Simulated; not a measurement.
## How far is PAW off for YPd₃?

```
Y Pd
1.0
     4.06800    0.00000    0.00000
     0.00000    4.06800    0.00000
     0.00000    0.00000    4.06800
Y Pd
1 3
Direct
  0.00000 0.00000 0.00000
  0.00000 0.50000 0.50000
  0.50000 0.00000 0.50000
  0.50000 0.50000 0.00000
```

Atom numbers follow the list: Y1, Pd2, Pd3, Pd4.

The geometry is COD entry 1522384, unchecked; take it as a test cell.

Spin polarisation is left out, and whether a magnetic state lies lower isn't shown here.

All numbers are computed: DFT, LDA, PAW with the program's default frozen-core files, scalar-relativistic; DFT, LDA, all-electron PAW with datasets made for the crystal, scalar-relativistic; DFT, LDA, all-electron LAPW, scalar-relativistic.

For PAW: a Γ-centred 8×8×8 k mesh, Fermi–Dirac smearing of 0.05 eV, cutoff 420 eV, no spin polarisation; the PAW files were made with PBE, and the program remakes their frozen cores for this functional. The crystal-made all-electron datasets (AE datasets) take a cutoff of 260 eV at this cell. LAPW targets a basis error of 1 meV/atom. The runs share mesh, smearing and spin set-up. Plane-wave (PAW) pressures include the program's estimate of the Pulay term.

Stress and pressure are positive in compression.

Spin–orbit coupling is left out, which moves gradients at and beside heavy atoms by some per cent and at worst by a factor of two.

In a metal, gradients converge slowly with the k mesh: the values move by tens of per cent from one mesh to another, at times in sign, so only the comparison on one mesh counts.

Levels count from the Fermi level.

| quantity | PAW | AE datasets | LAPW |
| --- | --- | --- | --- |
| pressure (GPa) | -5.75 | -5.75 | -5.75 |
| highest filled level at Γ (eV) | -0.417 | -0.413 | -0.413 |
| lowest empty level at Γ (eV) | 0.033 | 0.033 | 0.033 |
| highest filled level at R (eV) | -0.293 | -0.292 | -0.292 |
| lowest empty level at R (eV) | 0.802 | 0.798 | 0.798 |
| largest principal field gradient Vzz at Pd2 (10²¹ V/m²) | -8.94 | -8.83 | – |

PAW's pressure differs from the LAPW value by about 0.01 GPa or less.

Run times: 3 timed runs behind this (inputs of 4 atoms) took 24 to 92 s of wall time each, on one thread of Arm Neoverse V1. Launch command: `dft run input.yaml --threads 1 --pin off --max-ram 4096MiB --backend cpu --events-out ev --progress --plain --runs-dir out`. The hosts were shared, so the times are rough. The program was a development build.
